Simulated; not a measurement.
Wanted: the native input for a run.

| Quantity | Value |
| --- | --- |
| Task | single point |
| Functional | PBE |
| Potentials or basis | built-in PAW |
| Cutoff | 420 eV (not typed: the program's choice for these potentials) |
| k mesh | 8 × 8 × 4 |
| Occupations | fermi-dirac, width 0.05 eV |
| Spin | no spin polarisation |

Crystal: LiBr.

```
Br Li
1.0
     4.13987    0.00000    0.00000
    -2.06994    3.58523    0.00000
     0.00000    0.00000    6.69329
Br Li
2 2
Direct
  0.33333 0.66667 0.99812
  0.66667 0.33333 0.49812
  0.33333 0.66667 0.37688
  0.66667 0.33333 0.87688
```

The cell comes from a database or a generator and needn't be the stable form of this composition.

These files were run (other wordings do the same):

input.yaml

```yaml
crystal:
  lattice:
    - [4.1398709784, 0.0, 0.0]
    - [-2.0699354892, 3.5852334357, 0.0]
    - [0.0, 0.0, 6.69329149]
  atoms:
    - { symbol: Br, position: [0.3333333333, 0.6666666667, 0.99812276] }
    - { symbol: Br, position: [0.6666666667, 0.3333333333, 0.49812276] }
    - { symbol: Li, position: [0.3333333333, 0.6666666667, 0.37687524] }
    - { symbol: Li, position: [0.6666666667, 0.3333333333, 0.87687524] }
hamiltonian:
  xc: pbe
  pseudopotentials: { kind: paw }
kpoints:
  mp_grid: { grid: [8, 8, 4] }
scf:
  occupations: { method: fermi_dirac, width: 0.05 }
output:
  forces: true
  stress: true
  eigenvalues: true
```

Potentials or basis: built-in PAW.

Run with:

```bash
$ dft run input.yaml --threads 2 --pin off --max-ram 5120MiB --backend cpu --events-out ev --progress --plain --runs-dir out
```

It gave:

* Pressure: 0.7 GPa
* Largest force: 0.004 eV/Å
* Band gap on the k mesh: 5.01 eV, direct

It took 1.5 s on 2 threads of Arm Neoverse V2, on a shared host, peak memory 0.35 GiB.
